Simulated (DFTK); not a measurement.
# Si (P6_3/mmc) in DFTK: equation of state

How stiff is Si in PBEsol, and what volume does it want? The cell is scaled to several volumes.

Program: DFTK 0.8.2. These are calculated values, not measurements. Logs are shortened: lines on timing, memory, paths and dates and some standing lists are left out, and cuts for length are marked.

## 1. The crystal as given

The structure is hexagonal, space group P6_3/mmc (No. 194). Conventional cell: a = 3.831 Å, b = 3.831 Å, c = 6.333 Å, α = 90.00°, β = 90.00°, γ = 120.00°. Around Si (site symmetry 3m) lie 4 Si at 2.35 to 2.37 Å.

This isn't the form of Si at room conditions, which is diamond.

## 2. Equation of state, PBEsol

File run.jl:

```julia
using DFTK
using PseudoPotentialData
using Unitful, UnitfulAtomic
using LinearAlgebra, Printf
include("save.jl")
disable_threading()

# lattice vectors are the columns
lattice = austrip(1u"Å") * [  3.8313174605  -1.9156587303            0.0;
                      0.0   3.3180182508            0.0;
                      0.0            0.0   6.3326220002]
symbols   = [:Si, :Si, :Si, :Si]
positions = [[0.6666666667, 0.3333333333, 0.9369905],
             [0.3333333333, 0.6666666667, 0.4369905],
             [0.6666666667, 0.3333333333, 0.5630095],
             [0.3333333333, 0.6666666667, 0.0630095]]
pseudopotentials = PseudoFamily("dojo.nc.sr.pbesol.v0_4_1.standard.upf")
elements = Dict(s => ElementPsp(s, pseudopotentials) for s in unique(symbols))
atoms    = [elements[s] for s in symbols]

build_model(lattice, positions; symmetries=true) =
    model_DFT(lattice, atoms, positions;
              functionals=PBEsol(),
              temperature=austrip(0.05u"eV"),
              smearing=Smearing.FermiDirac(),
              symmetries)
Ecut  = 24.0  # hartree
kgrid = [8, 8, 4]
tol   = 1e-6
to_GPa = ustrip(uconvert(u"GPa", 1u"hartree/bohr^3"))

results["points"] = []
for scale in [0.94, 0.96, 0.98, 1.0, 1.02, 1.04, 1.06]
    println("\n=== scale = ", scale)
    model = build_model(cbrt(scale) * lattice, positions)
    basis = PlaneWaveBasis(model; Ecut, kgrid)
    t0 = time()
    scfres = self_consistent_field(basis;
                                   tol,
                                   nbandsalg=AdaptiveBands(model; n_bands_converge=13))
    seconds = time() - t0
    @printf "SCF: %d iterations, %.1f s\n" scfres.n_iter seconds
    forces = compute_forces_cart(scfres)
    stress = compute_stresses_cart(scfres)
    @printf "V = %.5f Å^3  F = %.8f Ha  max force = %.5f eV/Å  p = %.4f GPa\n" ustrip(auconvert(u"Å^3", model.unit_cell_volume)) scfres.energies.total ustrip(auconvert(u"eV/Å", maximum(norm, forces))) (-tr(stress) / 3 * to_GPa)
    push!(results["points"], save_scf!(scfres; forces, stress, d=Dict{String,Any}("seconds" => seconds, "n_matvec" => get(scfres, :n_matvec, 0))))
end

# third-order Birch-Murnaghan fit in x = V^(-2/3)
V = [0.94, 0.96, 0.98, 1.0, 1.02, 1.04, 1.06] * abs(det(lattice))
E = [p["total"] for p in results["points"]]
x = V .^ (-2 / 3)
c = [x .^ 0 x x .^ 2 x .^ 3] \ E
Δ = c[3]^2 - 3c[2] * c[4]
if Δ > 0
    x0 = (-c[3] + sqrt(Δ)) / 3c[4]
    B0 = 4 / 9 * x0^(7 / 2) * (2c[3] + 6c[4] * x0)
    @printf "V0 = %.4f Å^3  B0 = %.2f GPa\n" ustrip(auconvert(u"Å^3", x0^(-3 / 2))) B0 * to_GPa
end
```

Potentials or basis: dojo.nc.sr.pbesol.v0_4_1.standard.upf (PBEsol).

Run with:

```sh
$ julia --threads=1 run.jl  # save.jl only writes the numbers to a file and isn't shown; printed stress counts tension as positive; times include loading and compiling
```

The program printed:

```text
=== scale = 0.94
n     Energy            log10(ΔE)   log10(Δρ)   Diag   Δtime
---   ---------------   ---------   ---------   ----   ------
  1   -16.91611483630                   -0.79    5.5    3.50s
  2   -16.92080801236       -2.33       -1.24    1.0    1.36s
  3   -16.92172312375       -3.04       -2.62    2.5    2.14s
  4   -16.92176043182       -4.43       -3.02    3.8    2.65s
  5   -16.92176078339       -6.45       -3.63    1.7    1.85s
  6   -16.92176084003       -7.25       -4.20    2.9    2.23s
  7   -16.92176084187       -8.73       -4.87    2.5    1.57s
  8   -16.92176084199       -9.91       -5.88    3.1    2.26s
  9   -16.92176084200      -11.15       -6.51    3.9    2.68s
SCF: 9 iterations, 20.6 s
V = 75.67254 Å^3  F = -16.92176084 Ha  max force = 0.01880 eV/Å  p = 5.8651 GPa

=== scale = 0.96
n     Energy            log10(ΔE)   log10(Δρ)   Diag   Δtime
---   ---------------   ---------   ---------   ----   ------
  1   -16.91821817919                   -0.80    5.5    3.60s
[... 43 further cycles ...]
  9   -16.92285837376      -11.40       -6.42    2.7    2.40s
SCF: 9 iterations, 21.1 s
V = 83.72281 Å^3  F = -16.92285837 Ha  max force = 0.02368 eV/Å  p = -3.8377 GPa

=== scale = 1.06
n     Energy            log10(ΔE)   log10(Δρ)   Diag   Δtime
---   ---------------   ---------   ---------   ----   ------
  1   -16.91728297138                   -0.83    5.4    3.76s
  2   -16.92047090820       -2.50       -1.26    1.0    1.29s
  3   -16.92114269102       -3.17       -2.70    2.5    2.33s
  4   -16.92117880352       -4.44       -3.06    4.2    3.06s
  5   -16.92117904186       -6.62       -3.57    1.3    1.38s
  6   -16.92117907997       -7.42       -4.37    2.6    2.32s
  7   -16.92117908337       -8.47       -5.07    3.5    2.74s
  8   -16.92117908346      -10.05       -5.96    2.6    2.51s
  9   -16.92117908347      -11.54       -6.62    3.7    2.20s
SCF: 9 iterations, 22.6 s
V = 85.33287 Å^3  F = -16.92117908 Ha  max force = 0.03027 eV/Å  p = -5.2352 GPa
V0 = 80.0230 Å^3  B0 = 93.35 GPa
```

Wall time 5.2 min (1 thread of AMD EPYC 9R45 (Zen 5), shared host); peak memory 2 GiB.

Results:

* Equilibrium volume: 20.01 Å³/atom
* Bulk modulus at fixed shape and positions: 93 GPa
* Pressure derivative of the bulk modulus: 4.2

Energy against volume, from the lowest point:
```csv
volume (Å³/atom),energy (meV/atom)
18.918,18.78
19.321,7.06
19.723,0.99
20.126,0.00
20.528,3.60
20.931,11.31
21.333,22.74
```

Caveat: the cell was scaled at fixed shape and fractional positions, which overstates the stiffness of a crystal with free parameters, most of all of layers and chains.

## 3. Single point, PBEsol, 18.92 Å³/atom (volume scaled by 0.94)

run.jl is that of step 2.

Potentials or basis: dojo.nc.sr.pbesol.v0_4_1.standard.upf (PBEsol).

Run with:

```sh
$ julia --threads=1 run.jl  # one pass of the loop, scale = 0.94; save.jl only writes the numbers to a file and isn't shown; printed stress counts tension as positive; times include loading and compiling
```

Wall time 21 s (1 thread of AMD EPYC 9R45 (Zen 5), shared host).

The run converged. Its results:

```
Free energy            : -460.4646 eV
Pressure               : 5.9 GPa
Largest force          : 0.019 eV/Å
Band gap on the k mesh : 0.16 eV, indirect (least direct gap 1.10 eV)
```

## 4. Single point, PBEsol, 19.32 Å³/atom (volume scaled by 0.96)

run.jl is that of step 3.

Potentials or basis: dojo.nc.sr.pbesol.v0_4_1.standard.upf (PBEsol).

Run with:

```sh
$ julia --threads=1 run.jl  # one pass of the loop, scale = 0.96; save.jl only writes the numbers to a file and isn't shown; printed stress counts tension as positive; times include loading and compiling
```

The program printed:

```text
=== scale = 0.96
n     Energy            log10(ΔE)   log10(Δρ)   Diag   Δtime
---   ---------------   ---------   ---------   ----   ------
  1   -16.91821817919                   -0.80    5.5    3.60s
[... 43 further cycles ...]
  9   -16.92285837376      -11.40       -6.42    2.7    2.40s
SCF: 9 iterations, 21.1 s
V = 83.72281 Å^3  F = -16.92285837 Ha  max force = 0.02368 eV/Å  p = -3.8377 GPa
```

Wall time 22 s (1 thread of AMD EPYC 9R45 (Zen 5), shared host).

What came out:

| Property | Result |
| --- | --- |
| Free energy | -460.5114 eV |
| Pressure | 3.5 GPa |
| Largest force | 0.009 eV/Å |
| Band gap on the k mesh | 0.21 eV, indirect (least direct gap 1.05 eV) |

## 5. Single point, PBEsol, 19.72 Å³/atom (volume scaled by 0.98)

run.jl is that of step 4.

Run with:

```sh
$ julia --threads=1 run.jl  # one pass of the loop, scale = 0.98; save.jl only writes the numbers to a file and isn't shown; printed stress counts tension as positive; times include loading and compiling
```

Run time: 21 s. Hardware: 1 thread of AMD EPYC 9R45 (Zen 5), shared host.

The run converged. Its results:

- Free energy: -460.5357 eV
- Pressure: 1.4 GPa
- Band gap on the k mesh: 0.26 eV, indirect (least direct gap 1.00 eV)

## 6. Single point, PBEsol, 20.13 Å³/atom

run.jl is that of step 5.

Potentials or basis: dojo.nc.sr.pbesol.v0_4_1.standard.upf (PBEsol).

Run with:

```sh
$ julia --threads=1 run.jl  # one pass of the loop, scale = 1.0; save.jl only writes the numbers to a file and isn't shown; printed stress counts tension as positive; times include loading and compiling
```

It took 22 s on 1 thread of AMD EPYC 9R45 (Zen 5), shared host.

It converged, with:

```yaml
Free_energy: -460.5397 eV
Pressure: -0.6 GPa
Largest_force: 0.009 eV/Å
Band_gap_on_the_k_mesh: 0.30 eV, indirect (least direct gap 0.94 eV)
```

## 7. Single point, PBEsol, 20.53 Å³/atom (volume scaled by 1.02)

run.jl is that of step 6.

Run with:

```sh
$ julia --threads=1 run.jl  # one pass of the loop, scale = 1.02; save.jl only writes the numbers to a file and isn't shown; printed stress counts tension as positive; times include loading and compiling
```

It took 21 s on 1 thread of AMD EPYC 9R45 (Zen 5), shared host.

Results (log left out):

```yaml
Free_energy: -460.5253 eV
Pressure: -2.3 GPa
Largest_force: 0.017 eV/Å
Band_gap_on_the_k_mesh: 0.34 eV, indirect (least direct gap 0.89 eV)
```

## 8. Single point, PBEsol, 20.93 Å³/atom (volume scaled by 1.04)

run.jl is that of step 7.

Run with:

```sh
$ julia --threads=1 run.jl  # one pass of the loop, scale = 1.04; save.jl only writes the numbers to a file and isn't shown; printed stress counts tension as positive; times include loading and compiling
```

Run time: 21 s. Hardware: 1 thread of AMD EPYC 9R45 (Zen 5), shared host.

The run converged. Its results:

| Property | Result |
| --- | --- |
| Free energy | -460.4944 eV |
| Pressure | -3.8 GPa |
| Largest force | 0.024 eV/Å |
| Band gap on the k mesh | 0.38 eV, indirect (least direct gap 0.84 eV) |

## 9. Single point, PBEsol, 21.33 Å³/atom (volume scaled by 1.06)

run.jl is that of step 8.

Potentials or basis: dojo.nc.sr.pbesol.v0_4_1.standard.upf (PBEsol).

Run with:

```sh
$ julia --threads=1 run.jl  # one pass of the loop, scale = 1.06; save.jl only writes the numbers to a file and isn't shown; printed stress counts tension as positive; times include loading and compiling
```

Wall time 23 s (1 thread of AMD EPYC 9R45 (Zen 5), shared host).

It converged, with:

| Property | Result |
| --- | --- |
| Free energy | -460.4487 eV |
| Pressure | -5.2 GPa |
| Largest force | 0.030 eV/Å |
| Band gap on the k mesh | 0.42 eV, indirect (least direct gap 0.79 eV) |
